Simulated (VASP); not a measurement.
# Sc4H9 (a cell with a defect) in VASP: notebook, part 2 of 2

VASP 6.6.1.

## Step 3: Single point, PBE

INCAR

```
ALGO = Fast ; EDIFF = 1E-7
ENCUT = 520 ; GGA = PE
ISIF = 2 ; ISMEAR = -1
LASPH = True ; LCHARG = False
LREAL = False ; LWAVE = False
NBANDS = 38 ; NELM = 100
PREC = Accurate ; SIGMA = 0.15
```

KPOINTS

```
k-points
0
Gamma
  2 2 2
```

POSCAR

```
Sc4H9
1.0
    4.7681740000      0.0000000000      0.0000000000
    0.0000000000      4.7681740000      0.0000000000
    0.0000000000      0.0000000000      4.7681740000
Sc H
4 9
Direct
   -0.0378971069      0.0199027972      0.0072983914
    0.5277282247      0.5057491610      0.0220839256
    0.4959340829     -0.0022230732      0.5385499774
    0.0018455702      0.5144736748      0.5160466040
    0.3102445506      0.2889156310      0.2960881881
    0.8033263887      0.6544643715      0.7802987055
    0.7163329191      0.7638982973      0.2712778519
    0.2941167835      0.2741091244      0.7087618866
    0.7309297018      0.2687611652      0.7298181652
    0.2199164712      0.7640031593      0.3087135662
    0.2433216573      0.7737762926      0.7381861484
    0.7917706023      0.2356667353      0.2720118855
    0.4945499053     -0.0179523650     -0.0299275991
```

Potentials or basis: VASP PAW PBE potentials, release 64 (Sc_sv, H).

Started as:

```console
> cat potpaw_PBE.64/Sc_sv/POTCAR potpaw_PBE.64/H/POTCAR > POTCAR
> mpirun -np 1 vasp_std > vasp.out
```

OUTCAR:

```text
EDIFF = 1E-7
   ENCUT = 520
   GGA = PE
   ISIF = 2
   ISMEAR = -1
   LASPH = True
   LREAL = False
   NELM = 100
   PREC = Accurate

 ion  position               nearest neighbor table
   1  0.962  0.020  0.007-  12 1.82   9 2.09   7 2.11   2 3.11   3 3.15   2 3.21   4 3.33   4 3.37
                             3 3.37   4 3.39   3 3.39   4 3.42
   2  0.528  0.506  0.022-   6 1.89   7 1.93   5 1.96   9 2.04   1 3.11   1 3.21   4 3.26   3 3.29
                             4 3.31   3 3.35   3 3.40
   3  0.496  0.998  0.539-   8 1.82  11 1.87   9 1.94   7 1.99   5 2.01  10 2.04  13 2.06   1 3.15
                             2 3.29   4 3.30   4 3.34   2 3.35   1 3.37   1 3.39   2 3.40   4 3.41
   4  0.002  0.514  0.516-   6 1.71  10 1.86  11 1.99   9 2.02   8 2.02  12 2.03   5 2.10   7 2.15
                             2 3.26   3 3.30   2 3.31   1 3.33   3 3.34   1 3.37   1 3.39   3 3.41
   5  0.310  0.289  0.296-   2 1.96   3 2.01   4 2.10
   6  0.803  0.654  0.780-   4 1.71   2 1.89
   7  0.716  0.764  0.271-   2 1.93   3 1.99   1 2.11   4 2.15
   8  0.294  0.274  0.709-   3 1.82   4 2.02
   9  0.731  0.269  0.730-   3 1.94   4 2.02   2 2.04   1 2.09
  10  0.220  0.764  0.309-   4 1.86   3 2.04
  11  0.243  0.774  0.738-   3 1.87   4 1.99
  12  0.792  0.236  0.272-   1 1.82   4 2.03
  13  0.495  0.982  0.970-   3 2.06

  LATTYP: Found a simple cubic cell.
 ALAT       =     4.7681740000

  Lattice vectors:

 A1 = (   4.7681740000,   0.0000000000,   0.0000000000)
 A2 = (   0.0000000000,   4.7681740000,   0.0000000000)
 A3 = (   0.0000000000,   0.0000000000,   4.7681740000)

Analysis of symmetry for initial positions (statically):
=====================================================================
 Subroutine PRICEL returns:
 Original cell was already a primitive cell.

 Routine SETGRP: Setting up the symmetry group for a
 simple cubic supercell.

 Subroutine GETGRP returns: Found  1 space group operations
 (whereof  1 operations were pure point group operations)
[... 153 lines left out ...]
 RMM-DIIS sequential band-by-band and
  energy-cutoff  :      520.00
  volume of cell :      108.41
 maximum number of plane-waves:      2968
 NGX is ok and might be reduce to    36
   NGX = 17   NGY = 17   NGZ = 17

 number of electron      53.0000002 magnetization

 Free energy of the ion-electron system (eV)
  ---------------------------------------------------
  ext. energy  EPLUGINS =         0.00000000
  ---------------------------------------------------
  free energy    TOTEN  =       -61.42614723 eV

  energy without entropy =      -61.10512695  energy(sigma->0) =      -61.26563709

 E-fermi :   4.4392     XC(G=0): -10.5413

 val. band max:        4.3694675913   @ k =   0.0000   0.0000   0.5000
 cond. band min:       4.4672058259   @ k =   0.0000   0.5000   0.5000
 fundamental gap:      0.0977382347
 Fermi energy:         4.4391900877

 k-point     1 :       0.0000    0.0000    0.0000
  band No.  band energies     occupation
      1     -45.5024      2.00000
      2     -45.3110      2.00000
      3     -44.9760      2.00000
      4     -44.9370      2.00000
      5     -24.2640      2.00000
      6     -24.2176      2.00000
[... 317 lines left out ...]
     37       7.6510      0.00000
     38       7.7190      0.00000

------------------------ aborting loop because EDIFF is reached ----------------------------------------

  FORCE on cell =-STRESS in cart. coord.  units (eV):
  Direction    XX          YY          ZZ          XY          YZ          ZX
  --------------------------------------------------------------------------------------
  -------------------------------------------------------------------------------------
  Total        3.3257679      3.6503882      5.7191437      0.1653734      2.2127683     -3.3262571
  in kB       49.1525706     53.9502360     84.5250240      2.4441058     32.7031995    -49.1598001
  external PRESSURE =      62.5426102 kB  Pullay stress =       0.0000000 kB

 VOLUME and BASIS-vectors are now :
 -----------------------------------------------------------------------------
  energy-cutoff  :      520.00
  volume of cell :      108.41
      direct lattice vectors                 reciprocal lattice vectors
     4.768174000  0.000000000  0.000000000     0.209723890  0.000000000  0.000000000
     0.000000000  4.768174000  0.000000000     0.000000000  0.209723890  0.000000000
     0.000000000  0.000000000  4.768174000     0.000000000  0.000000000  0.209723890

 POSITION                                       TOTAL-FORCE (eV/Angst)
 -----------------------------------------------------------------------------------
      4.58747      0.09490      0.03480         1.164119     -1.457506     -0.314957
      2.51630      2.41150      0.10530        -1.591174      0.110810     -0.272135
      2.36470      4.75757      2.56790         0.123265      0.003265     -0.456125
      0.00880      2.45310      2.46060         0.937297     -1.059402     -0.951538
      1.47930      1.37760      1.41180        -0.561206     -0.370760     -0.189590
      3.83040      3.12060      3.72060        -0.721250      1.857460      1.073270
      3.41560      3.64240      1.29350         0.865706     -0.197366      0.195992
      1.40240      1.30700      3.37950        -0.904973      0.558912      1.030953
      3.48520      1.28150      3.47990         0.572296     -0.058643      0.272951
      1.04860      3.64290      1.47200         0.546495      0.459294     -1.124219
      1.16020      3.68950      3.51980        -0.326610     -0.577940      0.467179
      3.77530      1.12370      1.29700        -0.685311      0.725755      0.274732
      2.35810      4.68257      4.62547         0.581348      0.006122     -0.006513
 -----------------------------------------------------------------------------------
    total drift:                                0.000039     -0.000131      0.000261

  FREE ENERGIE OF THE ION-ELECTRON SYSTEM (eV)
  ---------------------------------------------------
  free  energy   TOTEN  =       -61.4261472346 eV

  energy  without entropy=      -61.1051269534  energy(sigma->0) =      -61.26563709
```

OSZICAR:

```text
N       E                     dE             d eps       ncg     rms          rms(c)
DAV:   1     0.879142079741E+03    0.87914E+03   -0.22880E+04   608   0.147E+03
DAV:   2     0.167456725884E+02   -0.86240E+03   -0.84586E+03   816   0.638E+02
DAV:   3    -0.668390453467E+02   -0.83585E+02   -0.81453E+02   966   0.245E+02
[... 13 lines left out ...]
RMM:  17    -0.614261456255E+02   -0.28976E-05   -0.29990E-05   867   0.237E-02    0.274E-03
RMM:  18    -0.614261468244E+02   -0.11989E-05   -0.13027E-05   800   0.134E-02    0.168E-03
RMM:  19    -0.614261471577E+02   -0.33335E-06   -0.37554E-06   683   0.832E-03    0.703E-04
RMM:  20    -0.614261471878E+02   -0.30062E-07   -0.20905E-06   623   0.444E-03    0.440E-04
RMM:  21    -0.614261472346E+02   -0.46792E-07   -0.65560E-07   603   0.364E-03
   1 F= -.61426147E+02 E0= -.61265637E+02  d E =-.321020E+00
```

stdout:

```text
POSCAR found type information on POSCAR ScH
 POSCAR found :  2 types and      13 ions
 scaLAPACK will be used
 LDA part: xc-table for (Slater+PW92), standard interpolation
 POSCAR, INCAR and KPOINTS ok, starting setup
 FFT: planning ... GRIDC
 FFT: planning ... GRID_SOFT
 FFT: planning ... GRID
 WAVECAR not read
 entering main loop
```

Run time: 72 s. Hardware: 1 thread of Intel Xeon Platinum 8488C (Sapphire Rapids), shared host; peak memory 0.21 GiB.

Results:

```yaml
Free_energy: -61.4261 eV
Pressure: 6.3 GPa
Largest_force: 2.263 eV/Å
Band_gap_on_the_k_mesh: none (metal or under the smearing width)
```

Forces on the atoms (eV/Å):
```
Sc   1.164 -1.458 -0.315
Sc  -1.591  0.111 -0.272
Sc   0.123  0.003 -0.456
Sc   0.937 -1.059 -0.952
H   -0.561 -0.371 -0.190
H   -0.721  1.857  1.073
H    0.866 -0.197  0.196
H   -0.905  0.559  1.031
H    0.572 -0.059  0.273
H    0.546  0.459 -1.124
H   -0.327 -0.578  0.467
H   -0.685  0.726  0.275
H    0.581  0.006 -0.007
```

Caveat: the k mesh is coarse (spacing up to 0.66 Å⁻¹), so the values aren't converged.
